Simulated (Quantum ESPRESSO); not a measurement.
# TaRu under changes of volume

One of the cells (16.122 Å³/atom); the others are scaled copies at fixed shape and fractional positions:

```
Ta Ru
1.0
     1.65412   -2.34161    0.00000
     1.65412    2.34161    0.00000
     0.00000    0.00000    4.16242
Ta Ru
1 1
Direct
  0.50000 0.50000 0.50000
  0.00000 0.00000 0.00000
```

The cell comes from a database or a generator and needn't be the stable form of this composition.

```yaml
Program: Quantum ESPRESSO 7.5
Functional: r2SCAN
Potentials_or_basis: SG15 PBE 1.2
Cutoff: 1020 eV
Density_cutoff: 4082 eV
k_mesh: 4 × 4 × 3
Occupations: fermi-dirac, width 0.05 eV
Spin: no spin polarisation
```

| volume (Å³/atom) | energy over the lowest point (meV/atom) | pressure (GPa) |
| --- | --- | --- |
| 15.155 | 0.28 | 3.1 |
| 15.477 | 0.00 | -2.6 |
| 15.800 | 10.60 | -7.7 |
| 16.122 | 30.93 | -12.3 |
| 16.445 | 59.95 | -16.4 |
| 16.767 | 96.72 | -20.0 |
| 17.090 | ? | ? |

Task: What does the run at 17.090 Å³/atom give?

Result: Energy over the lowest point 140.43 meV/atom; pressure -23.3 GPa.

Worked out: A Birch-Murnaghan fit of order 3 (a polynomial in V^(-2/3)) to the other rows has its minimum at 15.32 Å³/atom with B0 = V·E''(V) = 271 GPa and B' = 4.3 at fixed shape and positions, which overstates the stiffness. It gives 140.54 meV/atom at 17.090 Å³/atom, against the run's 140.43, and -dE/dV = -23.3 GPa, against -23.3.

Energies are extrapolated to zero smearing.

Caveats: all runs use coarse meshes; the potentials were made for another functional, which shifts forces and pressure.

Run times: 7 timed runs behind this (r2SCAN single point; inputs of 2 atoms) needed 50 to 71 s of wall time each (median 61 s), on 2 MPI ranks of Arm Neoverse V2. Launch command: `OMP_NUM_THREADS=1 mpirun -n 2 pw.x -nk 2 -in pw.in > pw.out`. The hosts were shared with other jobs, which can slow a run.
